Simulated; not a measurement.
A trial structure of GeS was built thus: random cell by space group and Wyckoff sites (R-3m, No. 166). Its size is a rough estimate.

```cif
data_structure
_symmetry_space_group_name_H-M 'R-3m:H'
_symmetry_Int_Tables_number 166
_cell_length_a 6.4185
_cell_length_b 6.4185
_cell_length_c 12.9014
_cell_angle_alpha 90.000
_cell_angle_beta 90.000
_cell_angle_gamma 120.000
_cell_volume 460.29
loop_
_atom_site_label
_atom_site_type_symbol
_atom_site_symmetry_multiplicity
_atom_site_Wyckoff_symbol
_atom_site_fract_x
_atom_site_fract_y
_atom_site_fract_z
_atom_site_occupancy
Ge1 Ge 3 a 0.00000 0.00000 0.00000 1
Ge2 Ge 6 c 0.33333 0.66667 0.99200 1
S1 S 9 d 0.16667 0.33333 0.83333 1
```

Method: DFT PBE, scalar-relativistic, plane waves, PAW. Cutoff 420 eV, Gaussian smearing, Γ-centred meshes. Cell and atoms relax first on a coarse mesh and then on a finer one. In between, the cell is made exact in the group found at 0.06 Å. In metals the finer mesh still leaves noise of several meV/atom or more. The steps can't lower the symmetry of their start. No spin polarisation.

A guess keeps its type if space group and coordination stay and the shape of the cell changes little (axis ratios within about 15 %, angles within 6°); the volume may change.

Q: Will the relaxed cell still be of the starting type?

A: It doesn't keep its type. The symmetry stays R-3m (No. 166). The volume per atom shrinks by 3.8 %, from 25.6 to 24.6 Å³. The shortest distance goes from 2.76 Å (Ge–S) to 2.45 Å (Ge–S). The ratio c/a of the conventional cell changes by a factor of 0.75. Counting neighbours within 15 % of an atom's shortest distance, the start has Ge 3/6, S 4 and the end Ge 3/6, S 4. In detail, at the end Ge on a site of symmetry -3m is surrounded by 6 S at 2.67 Å and 2 Ge at 3.17 Å; Ge on a site of symmetry 3m has 3 S at 2.45 Å and 1 Ge at 3.17 Å; S has 2 Ge at 2.45 Å and 2 Ge at 2.67 Å.

```cif
data_structure
_symmetry_space_group_name_H-M 'R-3m:H'
_symmetry_Int_Tables_number 166
_cell_length_a 6.9590
_cell_length_b 6.9590
_cell_length_c 10.5531
_cell_angle_alpha 90.000
_cell_angle_beta 90.000
_cell_angle_gamma 120.000
_cell_volume 442.60
loop_
_atom_site_label
_atom_site_type_symbol
_atom_site_symmetry_multiplicity
_atom_site_Wyckoff_symbol
_atom_site_fract_x
_atom_site_fract_y
_atom_site_fract_z
_atom_site_occupancy
Ge1 Ge 3 a 0.00000 0.00000 0.00000 1
Ge2 Ge 6 c 0.33333 0.66667 0.96700 1
S1 S 9 d 0.16667 0.33333 0.83333 1
```

The last run used a 6×6×6 mesh for its 6-atom cell and Gaussian smearing of 0.10 eV. A structure relaxed within its symmetry needn't be a true minimum. Another cell of GeS relaxed alike, in Pnma (a cell as deposited in COD), lies 229 meV/atom lower, so this cell isn't the stable form at this level.

In counts of neighbours, a slash parts the counts of unlike sites.

Wall time of the runs, where recorded: PBE single point (6 atoms), 0.77 s; PBE cell relaxation (4 runs, 6 to 8 atoms), 6.7 to 17 s each. They ran on one thread of AMD EPYC 9R45 (Zen 5). Launch command: `dft run input.yaml --threads 1 --pin off --max-ram 2560MiB --backend cpu --events-out ev --progress --plain --runs-dir out`. The times give a sense of scale, and aren't a controlled comparison. The hosts were shared, and the program was a development build.
